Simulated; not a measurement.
# Si (Fd-3m): further runs

Aim: see how the results for Si move with the level of theory and the settings. Levels: exchange-only PBE, PBE, PBEsol. Tasks: band structure, single point, equation of state.

Program: an electronic-structure code. These are calculated values, not measurements. Logs are shortened: lines on timing, memory, paths and dates and some standing lists are left out, and cuts for length are marked.

### 1 Starting point

It takes space group Fd-3m (No. 227, cubic). The conventional cell has a = 5.444 Å, b = 5.444 Å, c = 5.444 Å, α = 90.00°, β = 90.00°, γ = 90.00°. Si (site symmetry -43m) is surrounded by 4 Si at 2.36 Å.

### 2 Band structure, exchange-only PBE

Contents of input.yaml:

```yaml
crystal:
  lattice:
    - [0.0, 2.7218511865, 2.7218511865]
    - [2.7218511865, 0.0, 2.7218511865]
    - [2.7218511865, 2.7218511865, 0.0]
  atoms:
    - { symbol: Si, position: [0.5, 0.5, 0.5] }
    - { symbol: Si, position: [0.75, 0.75, 0.75] }
hamiltonian:
  xc: { exchange: pbe, correlation: none }
  pseudopotentials: { kind: paw }
kpoints:
  mp_grid: { grid: [8, 8, 8] }
  band_path:
    path:
      - [[0.0, 0.0, 0.0], [0.5, 0.0, 0.5], [0.5, 0.25, 0.75], [0.375, 0.375, 0.75], [0.0, 0.0, 0.0], [0.5, 0.5, 0.5], [0.625, 0.25, 0.625], [0.5, 0.25, 0.75], [0.5, 0.5, 0.5], [0.375, 0.375, 0.75]]
      - [[0.625, 0.25, 0.625], [0.5, 0.0, 0.5]]
    npoints: 14
scf:
  occupations: { method: fermi_dirac, width: 0.05 }
  n_extra_bands: 6
output:
  forces: true
  stress: true
  eigenvalues: true
  fatbands: true
```

Potentials or basis: built-in PAW.

Launch:

```sh
$ dft run input.yaml --threads 2 --pin off --max-ram 5120MiB --backend cpu --events-out ev --progress --plain --runs-dir out
```

What it wrote:

```text
Warning: RAYON_NUM_THREADS=2 ignored (pool sized by the plan → 2); use --threads N
scf.n_extra_bands = 6 over 4 filled bands (N_el = 8.0): the run solves 10 bands
Engine: dft, aarch64-unknown-linux-gnu
Pseudopotentials: kind: paw
Pseudopotential: Si, paw, valence charge 4, recommended cutoff 420 eV (normal), Si.paw
Functional definition: unnamed
  exchange = pbe_x
  correlation = 0
Crystal: 2 atoms, lattice volume = 40.330 Å³
Basis set: ecut = 420 eV, 749 PW (Γ), exchange–correlation on 54×54×54 points (8 copies of the dense FFT grid, shifted against one another)
Bands: 10, of which v1, the nominal top of the filled ones, is band 4 counted from 1 (3 counted from 0)
Symmetry: 48 space group operations
Space group: Fd-3m (ITA 227), of the structure as read, at distance tolerance 3.4e-5 Å
k-points: 29 of 512
Non-local potential: Si, projectors of the file, l = 0: 2, l = 1: 2, l = 2: 2
PAW form: soft (Blöchl's): semilocal exchange-correlation on the pseudo side does not see the compensation charge
PAW frozen core: Si, regenerated for the run's functional, and the local potential with it (the file was generated under x = pbe(κ = 0.804, μ = 0.2195149727645171), c = pbe(β = 0.06672455060314922))
PAW one-centre angular grid: Si, 110 points (default); XC on 64 Gauss nodes
Initial density: superposition of atomic densities (neutral atoms: chi_scale 0, normalization atom), corrected by the library's trained network
Initial wavefunctions: pseudopotential atomic-orbital guess
Functional: x = pbe(κ = 0.804, μ = 0.2195149727645171), c = none
SCF iter   1: F=—  HF=-1241.880721 eV  |F-HF|=—  |Δ(HF+E_count)|=         —  Δρ=4.55e-3  dr2=1.44e-2  ethr=1.77e-3  ⟨swp⟩=6.0  Hψ=2368  notcnv=0  defer=5
preconditioner: auto → none  [insulator: Δε(μ)=0.901 eV  Ē_g=11.107 eV  σ=0.050 eV  W_gap=1.00  n_scr=8 (ndim 8)  ℏωp=16.5 eV  f_vac=0.000  D(μ)=0.00/eV (n_scr^D=0)  ε∞_Penn≈3.2]
SCF iter   2: F=—  HF=-1241.875829 eV  |F-HF|=—  |Δ(HF+E_count)|=   4.89e-3  Δρ=1.60e-3  dr2=1.72e-3  ethr=1.80e-4  ⟨swp⟩=2.0  Hψ=645  notcnv=0  defer=34
SCF iter   3: F=—  HF=-1241.875306 eV  |F-HF|=—  |Δ(HF+E_count)|=   5.22e-4  Δρ=1.13e-4  dr2=2.58e-6  ethr=2.15e-5  ⟨swp⟩=2.2  Hψ=368  notcnv=0  defer=34
SCF iter   4: F=—  HF=-1241.875321 eV  |F-HF|=—  |Δ(HF+E_count)|=   1.41e-5  Δρ=3.08e-5  dr2=1.70e-7  ethr=3.22e-8  ⟨swp⟩=2.0  Hψ=367  notcnv=0  defer=34
iter 5 did not close the SCF: its close was put off for the readings that it lacked (scf_convergence_deferred on its scf_iter line)
SCF iter   5: F=-1241.875322 eV  HF=-1241.875322 eV  |F-HF|=6.74e-9  |Δ(HF+E_count)|=   1.33e-6  Δρ=2.29e-6  dr2=9.70e-10  ethr=2.12e-9  ⟨swp⟩=2.0  Hψ=367  notcnv=0  defer=34
SCF iter   6: F=-1241.875322 eV  HF=-1241.875322 eV  |F-HF|=3.87e-12  |Δ(HF+E_count)|=   8.02e-9  Δρ=2.08e-7  dr2=9.33e-12  ethr=1.21e-11  ⟨swp⟩=6.4  Hψ=1420  notcnv=0
SCF 1 converged in 6 iterations: F = -1241.875322 eV  dr2 = 9.33e-12
NSCF: frozen V_eff on 142 k-points
SCF converged after 6 iterations
Free energy (F): -1241.875322 eV
Harris-Foulkes:  -1241.875322 eV  (|F-HF|=3.87e-12)
Internal energy: -1241.875318 eV  (E = F + TS)
E sigma→0 (E₀):  -1241.875320 eV
Entropy (-TS):   -0.000004 eV (-0.002 meV/atom)
Fermi energy:    7.957697 eV
--- Per-component energies (eV) ---
  E_band       = 20.596026
  E_kinetic    = 81.490720
  E_local      = -57.416496  (includes V_loc(G=0)·N_el)
  E_nonlocal   = 52.951855
  E_hartree    = 15.735362
  E_xc         = -99.269767
  E_vxc        = -82.227585  (∫ρ·V_xc dr)
  E_paw        = -1007.435978  (= ΣΔE_a)
  E_vpaw       = -5.673202  (= ΣTr[D̂ρ^β])
  E_aug_tail   = 0.000012  (compensation charges beyond the density's cutoff)
  E_ewald      = -227.985960
  E_core_change = 0.054934  (= ΣΔE_core)
  E_smearing   = -0.000004  (= −TS)
  E_closure    = -0.000000  (closes the sum)
  Σ components = -1241.875322   (vs F -1241.875322, Δ=0.00e0)
--- Forces (eV/Å), atoms counted from 1 ---
  atom   1  Si    -0.00000000     0.00000000    -0.00000000
  atom   2  Si    -0.00000000     0.00000000    -0.00000000
  max |Σ_I F_I| component: 4.63e-17 eV/Å
--- Stress (GPa, compression-positive) ---
       10.196200      -0.000000       0.000000
        0.000000      10.196200       0.000000
        0.000000       0.000000      10.196200
  P = ⅓ Tr σ = 10.1962 GPa (101.962 kbar)
--- Band table (eV; the first three rows and the last of 29) ---
  k-point 0: bands = ["-4.2728", "7.5551", "7.5551", "7.5551", "10.2197", "10.2197", "10.2197", "10.8781", "15.3709", "15.3709"]
  k-point 1: bands = ["-4.0717", "5.9919", "7.2786", "7.2786", "10.1407", "10.6308", "10.6308", "12.2481", "14.9267", "14.9267"]
  k-point 2: bands = ["-3.4860", "3.7032", "6.8193", "6.8193", "9.6774", "11.1571", "11.1571", "14.5023", "14.8896", "14.8896"]
  k-point 28: bands = ["-0.0443", "-0.0443", "3.8606", "3.8606", "12.0029", "12.0029", "12.6416", "12.6416", "18.1395", "18.1395"]
```

It took 1.5 s on 2 threads of Arm Neoverse V1, shared host; peak memory 0.26 GiB.

Results:

```
Free energy             : -1241.8753 eV
Pressure                : 10.2 GPa
Band gap on the k mesh  : 0.84 eV, indirect (least direct gap 2.66 eV)
Band gap along the path : 0.81 eV, indirect (least direct gap 2.66 eV)
```

Levels at the corners of the path, in eV from the valence-band top:
```tsv
point	band 2	band 3	band 4	band 5	band 6	band 7
Γ	0.00	0.00	0.00	2.66	2.66	2.66
X	-7.75	-2.77	-2.77	0.96	0.96	10.11
W	-7.60	-3.69	-3.69	4.45	4.45	5.09
K	-7.16	-4.13	-2.35	1.43	4.29	7.52
Γ	0.00	0.00	0.00	2.66	2.66	2.66
L	-6.83	-1.17	-1.17	1.64	3.48	3.48
U	-7.16	-4.13	-2.35	1.43	4.29	7.52
W	-7.60	-3.69	-3.69	4.45	4.45	5.09
L	-6.83	-1.17	-1.17	1.64	3.48	3.48
K	-7.16	-4.13	-2.35	1.43	4.29	7.52
U	-7.16	-4.13	-2.35	1.43	4.29	7.52
X	-7.75	-2.77	-2.77	0.96	0.96	10.11
```

Caveat: the PAW data sets come from PBE, with cores solved anew for the run's functional, which leaves a small shift of forces and pressure.

### 3 Band structure, PBE

input.yaml: that of step 2 with these lines changed.

```diff
@@ -9,4 +9,4 @@
 hamiltonian:
-  xc: { exchange: pbe, correlation: none }
-  pseudopotentials: { kind: paw }
+  xc: pbe
+  pseudopotentials: { kind: paw, partial_waves: polarizable }
 kpoints:
@@ -25,2 +25,2 @@
   eigenvalues: true
-  fatbands: true
+  fatbands: false
```

Potentials or basis: built-in PAW polarizable.

Launch:

```sh
$ dft run input.yaml --threads 2 --pin off --max-ram 5120MiB --backend cpu --events-out ev --progress --plain --runs-dir out
```

It took 1.1 s on 2 threads of Arm Neoverse V1, shared host; peak memory 0.27 GiB.

The run converged. Its results:

```yaml
Free_energy: -1271.6140 eV
Pressure: 1.3 GPa
Band_gap_on_the_k_mesh: 0.63 eV, indirect (least direct gap 2.56 eV)
Band_gap_along_the_path: 0.58 eV, indirect (least direct gap 2.56 eV)
```

Levels at the corners of the path, in eV from the valence-band top:
```tsv
point	band 2	band 3	band 4	band 5	band 6	band 7
Γ	0.00	0.00	0.00	2.56	2.56	2.56
X	-7.79	-2.83	-2.83	0.72	0.72	10.04
W	-7.63	-3.82	-3.82	4.27	4.27	4.97
K	-7.21	-4.27	-2.41	1.21	4.12	7.43
Γ	0.00	0.00	0.00	2.56	2.56	2.56
L	-6.94	-1.19	-1.19	1.51	3.34	3.34
U	-7.21	-4.27	-2.41	1.21	4.12	7.43
W	-7.63	-3.82	-3.82	4.27	4.27	4.97
L	-6.94	-1.19	-1.19	1.51	3.34	3.34
K	-7.21	-4.27	-2.41	1.21	4.12	7.43
U	-7.21	-4.27	-2.41	1.21	4.12	7.43
X	-7.79	-2.83	-2.83	0.72	0.72	10.04
```

As with any semilocal functional, this PBE gap is likely too small.

### 4 Single point, PBE, 18.95 Å³/atom (volume scaled by 0.94)

Contents of input.yaml:

```yaml
crystal:
  lattice:
    - [0.0, 2.6662876123, 2.6662876123]
    - [2.6662876123, 0.0, 2.6662876123]
    - [2.6662876123, 2.6662876123, 0.0]
  atoms:
    - { symbol: Si, position: [0.5, 0.5, 0.5] }
    - { symbol: Si, position: [0.75, 0.75, 0.75] }
hamiltonian:
  xc: pbe
  pseudopotentials: { kind: nc }
kpoints:
  mp_grid: { grid: [8, 8, 8] }
scf:
  occupations: { method: fermi_dirac, width: 0.05 }
output:
  forces: true
  stress: true
  eigenvalues: true
  write_density: true
  write_potential: true
  elf: true
  volumetric_format: npy
```

Potentials or basis: NC.

Launch:

```sh
$ dft run input.yaml --threads 2 --pin off --max-ram 5120MiB --backend cpu --events-out ev --progress --plain --runs-dir out
```

Run time: 0.55 s. Hardware: 2 threads of Arm Neoverse V1, shared host; peak memory 0.22 GiB.

It converged, with:

* Free energy: -230.1697 eV
* Pressure: 7.9 GPa
* Band gap on the k mesh: 0.52 eV, indirect (least direct gap 2.57 eV)

### 5 Single point, PBE, 19.36 Å³/atom (volume scaled by 0.96)

Contents of input.yaml:

```yaml
crystal:
  lattice:
    - [0.0, 2.6850649043, 2.6850649043]
    - [2.6850649043, 0.0, 2.6850649043]
    - [2.6850649043, 2.6850649043, 0.0]
  atoms:
    - { symbol: Si, position: [0.5, 0.5, 0.5] }
    - { symbol: Si, position: [0.75, 0.75, 0.75] }
hamiltonian:
  xc: pbe
  pseudopotentials: { kind: nc }
kpoints:
  mp_grid: { grid: [8, 8, 8] }
scf:
  occupations: { method: fermi_dirac, width: 0.05 }
output:
  forces: true
  stress: true
  eigenvalues: true
```

Launch:

```sh
$ dft run input.yaml --threads 2 --pin off --max-ram 5120MiB --backend cpu --events-out ev --progress --plain --runs-dir out
```

Wall time 0.42 s (2 threads of Arm Neoverse V1, shared host); peak memory 0.22 GiB.

The run converged. Its results:

```
Free energy            : -230.2032 eV
Pressure               : 5.5 GPa
Band gap on the k mesh : 0.55 eV, indirect (least direct gap 2.57 eV)
```

### 6 Single point, PBE, 19.76 Å³/atom (volume scaled by 0.98)

input.yaml: that of step 5 with these lines changed.

```diff
@@ -2,5 +2,5 @@
   lattice:
-    - [0.0, 2.6850649043, 2.6850649043]
-    - [2.6850649043, 0.0, 2.6850649043]
-    - [2.6850649043, 2.6850649043, 0.0]
+    - [0.0, 2.7035831784, 2.7035831784]
+    - [2.7035831784, 0.0, 2.7035831784]
+    - [2.7035831784, 2.7035831784, 0.0]
   atoms:
```

Potentials or basis: NC.

Launch:

```sh
$ dft run input.yaml --threads 2 --pin off --max-ram 5120MiB --backend cpu --events-out ev --progress --plain --runs-dir out
```

Wall time 0.42 s (2 threads of Arm Neoverse V1, shared host); peak memory 0.22 GiB.

The run converged. Its results:

```
Free energy            : -230.2252 eV
Pressure               : 3.3 GPa
Band gap on the k mesh : 0.59 eV, indirect (least direct gap 2.56 eV)
```

### 7 Single point, PBE, 20.16 Å³/atom

input.yaml: that of step 6 with these lines changed.

```diff
@@ -2,5 +2,5 @@
   lattice:
-    - [0.0, 2.7035831784, 2.7035831784]
-    - [2.7035831784, 0.0, 2.7035831784]
-    - [2.7035831784, 2.7035831784, 0.0]
+    - [0.0, 2.7218511865, 2.7218511865]
+    - [2.7218511865, 0.0, 2.7218511865]
+    - [2.7218511865, 2.7218511865, 0.0]
   atoms:
```

Launch:

```sh
$ dft run input.yaml --threads 2 --pin off --max-ram 5120MiB --backend cpu --events-out ev --progress --plain --runs-dir out
```

Wall time 0.43 s (2 threads of Arm Neoverse V1, shared host); peak memory 0.22 GiB.

Results (log left out):

- Free energy: -230.2367 eV
- Pressure: 1.3 GPa
- Band gap on the k mesh: 0.62 eV, indirect (least direct gap 2.55 eV)

### 8 Single point, PBE, 20.57 Å³/atom (volume scaled by 1.02)

input.yaml: that of step 7 with these lines changed.

```diff
@@ -2,5 +2,5 @@
   lattice:
-    - [0.0, 2.7218511865, 2.7218511865]
-    - [2.7218511865, 0.0, 2.7218511865]
-    - [2.7218511865, 2.7218511865, 0.0]
+    - [0.0, 2.7398772164, 2.7398772164]
+    - [2.7398772164, 0.0, 2.7398772164]
+    - [2.7398772164, 2.7398772164, 0.0]
   atoms:
```

Launch:

```sh
$ dft run input.yaml --threads 2 --pin off --max-ram 5120MiB --backend cpu --events-out ev --progress --plain --runs-dir out
```

It took 0.43 s on 2 threads of Arm Neoverse V1, shared host; peak memory 0.22 GiB.

It converged, with:

```
Free energy            : -230.2386 eV
Pressure               : -0.5 GPa
Band gap on the k mesh : 0.65 eV, indirect (least direct gap 2.54 eV)
```

### 9 Single point, PBE, 20.97 Å³/atom (volume scaled by 1.04)

input.yaml: that of step 8 with these lines changed.

```diff
@@ -2,5 +2,5 @@
   lattice:
-    - [0.0, 2.7398772164, 2.7398772164]
-    - [2.7398772164, 0.0, 2.7398772164]
-    - [2.7398772164, 2.7398772164, 0.0]
+    - [0.0, 2.7576691254, 2.7576691254]
+    - [2.7576691254, 0.0, 2.7576691254]
+    - [2.7576691254, 2.7576691254, 0.0]
   atoms:
```

Potentials or basis: NC.

Launch:

```sh
$ dft run input.yaml --threads 2 --pin off --max-ram 5120MiB --backend cpu --events-out ev --progress --plain --runs-dir out
```

Run time: 0.43 s. Hardware: 2 threads of Arm Neoverse V1, shared host; peak memory 0.23 GiB.

It converged, with:

| Property | Result |
| --- | --- |
| Free energy | -230.2321 eV |
| Pressure | -2.1 GPa |
| Band gap on the k mesh | 0.68 eV, indirect (least direct gap 2.53 eV) |

### 10 Single point, PBE, 21.37 Å³/atom (volume scaled by 1.06)

input.yaml: that of step 9 with these lines changed.

```diff
@@ -2,5 +2,5 @@
   lattice:
-    - [0.0, 2.7576691254, 2.7576691254]
-    - [2.7576691254, 0.0, 2.7576691254]
-    - [2.7576691254, 2.7576691254, 0.0]
+    - [0.0, 2.7752343705, 2.7752343705]
+    - [2.7752343705, 0.0, 2.7752343705]
+    - [2.7752343705, 2.7752343705, 0.0]
   atoms:
@@ -19 +19,5 @@
   eigenvalues: true
+  write_density: true
+  write_potential: true
+  elf: true
+  volumetric_format: npy
```

Launch:

```sh
$ dft run input.yaml --threads 2 --pin off --max-ram 5120MiB --backend cpu --events-out ev --progress --plain --runs-dir out
```

Wall time 0.59 s (2 threads of Arm Neoverse V1, shared host); peak memory 0.22 GiB.

The run converged. Its results:

```
Free energy            : -230.2179 eV
Pressure               : -3.5 GPa
Band gap on the k mesh : 0.71 eV, indirect (least direct gap 2.44 eV)
```

### 11 Equation of state, PBE

No new run: the results of the series are fitted here.

Results:

```
Equilibrium volume                      : 20.46 Å³/atom
Bulk modulus                            : 88 GPa
Pressure derivative of the bulk modulus : 4.2
```

Energy against volume, from the lowest point:
```csv
volume (Å³/atom),energy (meV/atom)
18.955,34.48
19.358,17.69
19.761,6.72
20.165,0.99
20.568,0.00
20.971,3.27
21.375,10.37
```

[end of part 1 of 2]
